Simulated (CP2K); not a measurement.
**BP in CP2K: convergence with k mesh**

Input of the first run (k mesh 3 × 3 × 3); the others differ in this setting and in those tied to it:

The input bp_converge.inp:

```
&GLOBAL
  PROJECT bp_converge
  RUN_TYPE ENERGY_FORCE
  PRINT_LEVEL LOW
&END GLOBAL
&FORCE_EVAL
  METHOD QS
  STRESS_TENSOR ANALYTICAL
  &DFT
    BASIS_SET_FILE_NAME BASIS_MOLOPT_UZH
    POTENTIAL_FILE_NAME POTENTIAL_UZH
    &MGRID
      CUTOFF 450
      REL_CUTOFF 60
      NGRIDS 5
    &END MGRID
    &QS
      METHOD GPW
      EPS_DEFAULT 1.0E-9
    &END QS
    &KPOINTS
      SCHEME MONKHORST-PACK 3 3 3
      GAMMA_CENTERED T
      SYMMETRY T
      SYMMETRY_BACKEND SPGLIB
    &END KPOINTS
    &SCF
      SCF_GUESS ATOMIC
      EPS_SCF 1.0E-6
      MAX_SCF 100
      ADDED_MOS 10
      CHOLESKY OFF
      EPS_EIGVAL 1.0E-7
      &DIAGONALIZATION ON
        ALGORITHM STANDARD
      &END DIAGONALIZATION
      &MIXING ON
        METHOD BROYDEN_MIXING
        ALPHA 0.4
        BETA 1.5
        NBUFFER 8
      &END MIXING
      &SMEAR ON
        METHOD FERMI_DIRAC
        ELECTRONIC_TEMPERATURE [K] 300.557
      &END SMEAR
    &END SCF
    &XC
      &XC_FUNCTIONAL PBE
      &END XC_FUNCTIONAL
    &END XC
    &PRINT
      &KPOINTS ON
      &END KPOINTS
      &MULLIKEN ON
      &END MULLIKEN
      &MO ON
        ENERGIES T
        OCCUPATION_NUMBERS T
        &EACH
          QS_SCF 0
        &END EACH
        ADD_LAST NUMERIC
      &END MO
    &END PRINT
  &END DFT
  &SUBSYS
    &CELL
      ABC 3.2088505730 3.2088505730 3.2088505730
      ALPHA_BETA_GAMMA 59.9999999998 60.0000000004 60.0000000003
      PERIODIC XYZ
    &END CELL
    &COORD
      SCALED
      P   0.7876000000 0.7498590000 0.7558690000
      B   -0.0039920000 0.0107690000 0.0036150000
    &END COORD
    &KIND P
      BASIS_SET DZVP-MOLOPT-PBE-GTH-q5
      POTENTIAL GTH-PBE-q5
    &END KIND
    &KIND B
      BASIS_SET DZVP-MOLOPT-PBE-GTH-q3
      POTENTIAL GTH-PBE-q3
    &END KIND
    &PRINT
      &ATOMIC_COORDINATES ON
      &END ATOMIC_COORDINATES
      &CELL ON
      &END CELL
    &END PRINT
  &END SUBSYS
  &PRINT
    &FORCES ON
    &END FORCES
    &STRESS_TENSOR ON
    &END STRESS_TENSOR
  &END PRINT
&END FORCE_EVAL
```

Potentials or basis: POTENTIAL_UZH P GTH-PBE-q5, B GTH-PBE-q3; DZVP-MOLOPT-PBE-GTH basis.

Launch:

```console
$ OMP_NUM_THREADS=1 cp2k.psmp -i bp_converge.inp -o bp_converge.out
```

The cell isn't the ideal one: atoms moved at random, drawn with an rms of 0.15 Å.

Hardware: 1 thread of Arm Neoverse V1, on a shared host.

**Question.** The values tried are 3 × 3 × 3, 4 × 4 × 4, 5 × 5 × 5, 6 × 6 × 6, 7 × 7 × 7, 8 × 8 × 8, 10 × 10 × 10, 12 × 12 × 12, loosest first. From which on does the energy stay within 1 meV/atom of the tightest run that finished?

**Answer.** From 10 × 10 × 10 on.

```csv
k mesh,"energy less the tightest run, at zero smearing (meV/atom)",pressure (GPa),largest force (eV/Å),gap on the mesh (eV),SCF cycles,CPU time (s),peak memory (GiB)
3 × 3 × 3,319.82,5.58,2.494,0.294,12,16,0.2
4 × 4 × 4,87.70,3.05,2.317,0.258,12,17,0.22
5 × 5 × 5,26.90,2.31,2.254,0.202,12,18,0.22
6 × 6 × 6,8.82,2.07,2.237,0.274,12,21,0.22
7 × 7 × 7,3.04,1.99,2.228,0.207,12,24,0.22
8 × 8 × 8,1.08,1.96,2.226,0.235,12,28,0.23
10 × 10 × 10,0.13,1.94,2.224,0.207,12,41,0.24
12 × 12 × 12,0.00,1.94,2.225,0.204,12,60,0.26
```

Against the tightest run, the pressure stays within 0.1 GPa from 7 × 7 × 7 on; the largest force stays within 0.005 eV/Å from 7 × 7 × 7 on; the gap on the mesh stays within 0.01 eV from 10 × 10 × 10 on. Meshes of other sizes hit other points, so gaps and Fermi surfaces needn't settle smoothly. The tightest run that finished is the yardstick and may itself not be fully converged.

Caveat, for the tightest run too: the basis of atomic orbitals isn't converged, which shifts pressures, moduli and gaps.
